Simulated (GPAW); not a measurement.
Runs of GPAW 26.7.0 on SnO2 (Cassiterite). It takes space group P4_2/mnm (No. 136, tetragonal). Conventional cell: a = 4.738 Å, b = 4.738 Å, c = 3.187 Å, α = 90.00°, β = 90.00°, γ = 90.00°. Sn (site symmetry mmm) has 6 O at 2.05 to 2.06 Å as nearest neighbours. O (site symmetry m2m) has 3 Sn at 2.05 to 2.06 Å as nearest neighbours. 

```csv
task,level,potentials or basis,spin,cell,k mesh,cutoff (eV),maxiter,optimizer,fmax,max steps,target pressure,grid spacing,mesh quality,gap on the mesh (eV),pressure (GPa),V0 of scaled cells (Å³/atom),relaxed volume (Å³/atom),B0 (GPa),largest force (eV/Å)
relaxation of cell and atoms,WC,"PAW data sets generated in the run's folder for this functional, pw",off,relaxed to 2 GPa,4 × 4 × 5,800,150,BFGS,0.02 eV/Å,60,2 GPa,-,coarse,(d),1.9,-,-,-,0.01
single point,PBE,"GPAW PAW data sets (gpaw-data 1.2.1), pw",off,as given,5 × 5 × 7,600,120,-,-,-,-,-,not flagged,1.31,4.6,-,-,-,0.27
band structure,RPBE,"the program's PAW data sets (release 1.2.1) made for this functional, pw","SOC, no magnetisation",as given,4 × 4 × 5,800,150,-,-,-,-,-,coarse,1.40,14.2,-,-,-,0.30
relaxation of cell and atoms,BP86+D3,"PAW data sets generated in the run's folder for this functional, pw",off,relaxed to 20 GPa,4 × 4 × 5,800,150,LBFGS,0.02 eV/Å,40,20 GPa,-,coarse,1.98,20.3,-,-,-,0.02
relaxation of cell and atoms,BLYP+D3(BJ),"PAW data sets generated in the run's folder for this functional, pw",off,relaxed,4 × 4 × 5,800,150,LBFGS,0.05 eV/Å,60,-,-,coarse,0.91,-0.2,-,12.33,-,0.03
relaxation of cell and atoms,OLYP+D4,"PAW data sets generated in the run's folder for this functional, pw",off,relaxed to 2 GPa,4 × 4 × 5,800,150,FIRE,0.02 eV/Å,60,2 GPa,-,coarse,(a),1.9,-,-,-,0.01
band structure,PBE,"GPAW PAW data sets (gpaw-data 1.2.1), fd",off,as given,4 × 4 × 5,-,150,-,-,-,-,0.16 Å,coarse,1.32,-,-,-,-,0.25
relaxation of cell and atoms,OLYP,"PAW data sets generated in the run's folder for this functional, pw",off,relaxed,4 × 4 × 5,800,150,BFGS,0.02 eV/Å,100,-,-,coarse,0.93,0.0,-,12.59,-,-
equation of state,C09-vdW,"GPAW PAW data sets (gpaw-data 1.2.1), pw",off,as given,4 × 4 × 5,800,150,-,-,-,-,-,coarse,-,-,12.22,-,(b),-
equation of state,PBEsol,"PAW data sets generated in the run's folder for this functional, pw",off,as given,6 × 6 × 8,800,150,-,-,-,-,-,not flagged,-,-,(c),-,202,-
```

Alike in all rows: smearing fermi-dirac 0.05 eV.

**Question.** Estimate the missing entries.

**Answer.** (a) 1.61; (b) 198; (c) 12.11; (d) 1.12.

Caveats: some runs use coarse meshes; spin-orbit coupling is left out, which moves the levels of the heavy elements (some runs); the real-space grid changes only in steps as the cell moves (some runs); the cell was scaled at fixed shape and fractional positions, which overstates the stiffness of a crystal with free parameters, most of all of layers and chains (some runs); the cutoff is short for stress and forces, so pressures can be off by a GPa or more (some runs); spin-orbit coupling was added after a scalar SCF, so levels and gaps hold it while energy, forces, pressure and moments don't (some runs); this program's spin-orbit splittings come out too wide for heavy elements (some runs); the real-space grid adds noise to forces (some runs).

A k mesh can miss the band edges, and rows without SOC leave out spin-orbit coupling on Sn.

Run times: 10 timed runs behind this (inputs of 6 atoms) needed 66 s to 22 min of wall time each (median 4.9 min), on 1 to 4 threads or MPI ranks of various Arm Neoverse and Intel Xeon processors. Of these: PBE single point, 66 s on one thread; WC cell relaxation, 2.4 min on one thread; C09-vdW equation of state, 4.8 min on one thread; OLYP cell relaxation, 5 min on one thread; BP86+D3 cell relaxation, 7.3 min on one thread; PBE band structure, 22 min on one thread. The times give a sense of scale, and aren't a controlled comparison. The hosts were shared, so the times are rough.
